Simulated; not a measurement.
K: one input, then a changed one

Structure from Materials Project entry mp-10157 (possibly hypothetical), not relaxed further.

First run: DFT, r2SCAN, all-electron LAPW, scalar-relativistic.

Command: `dft run input.yaml --threads 1 --pin off --max-ram 2048MiB --backend cpu --events-out ev --progress --plain --runs-dir out` The run took about 2.6 s on 1 thread of a shared machine.

```yaml
crystal:
  lattice:
    - [0.0, 3.391872818, 3.391872818]
    - [3.391872818, 0.0, 3.391872818]
    - [3.391872818, 3.391872818, 0.0]
  atoms:
    - { symbol: K, position: [0.0, 0.0, 0.0] }
kpoints:
  mp_grid: { grid: [11, 11, 11] }
scf:
  occupations: { method: fermi_dirac, width: 0.05 }
hamiltonian:
  xc: r2scan
  pseudopotentials: { kind: all_electron, lapw: { basis_error: 0.0001 } }
output:
  forces: true
  stress: true
  eigenvalues: true
```

Result: converged; pressure -0.05 GPa; 7 SCF iterations.

A second run of a changed input logged this at its end:

```
  E_deformation_potential = 31.633653  (in the stress; not in F)
  Σ components = -16241.942628   (vs F -16241.942628, Δ=0.00e0)
  Basis errors (estimates in eV, not in F): energy 6.3e-6 per atom: plane waves 4.5e-7 (3.0e-7 summed), levels above the bands 1.4e-248, relativity 2.7e-7, radial functions 5.6e-6, core shells 2.9e-12; eigenvalues (radial functions only) 6.6e-8; not estimated: angular momenta, meshes, grids; target (lapw.basis_error) 1.0e-4; muffin-tin radii K 2.398 Å
--- Forces (eV/Å), atoms counted from 1 ---
  atom   1  K      0.00000000    -0.00000000    -0.00000000
  max |Σ_I F_I| component: 1.48e-33 eV/Å
--- Stress (GPa, compression-positive) ---
      -62.482735       0.000000       0.000000
        0.000000     -62.482735       0.000000
        0.000000       0.000000     -62.482735
  P = ⅓ Tr σ = -62.4827 GPa (-624.827 kbar)
--- Band table (eV; the first three rows and the last of 56) ---
  k-point 0: bands = ["-69.1586", "-49.4334", "-49.4334", "-49.4334", "-20.7294", "-20.7294"]
  k-point 1: bands = ["-69.1586", "-49.4334", "-49.4334", "-49.4334", "-20.7293", "-20.7293"]
  k-point 2: bands = ["-69.1586", "-49.4334", "-49.4334", "-49.4334", "-20.7290", "-20.7290"]
  k-point 55: bands = ["-69.1586", "-49.4335", "-49.4335", "-49.4335", "-20.7286", "-20.7281"]
```

Task: What was wrong with the input?

Result: A charge that the system can't hold, by this change (others could give a like log):
```diff
@@ -10,4 +10,5 @@
 scf:
   occupations: { method: fermi_dirac, width: 0.05 }
+  max_iter: 80
 hamiltonian:
   xc: r2scan
@@ -17,3 +18,4 @@
   stress: true
   eigenvalues: true
+total_charge: 6
```
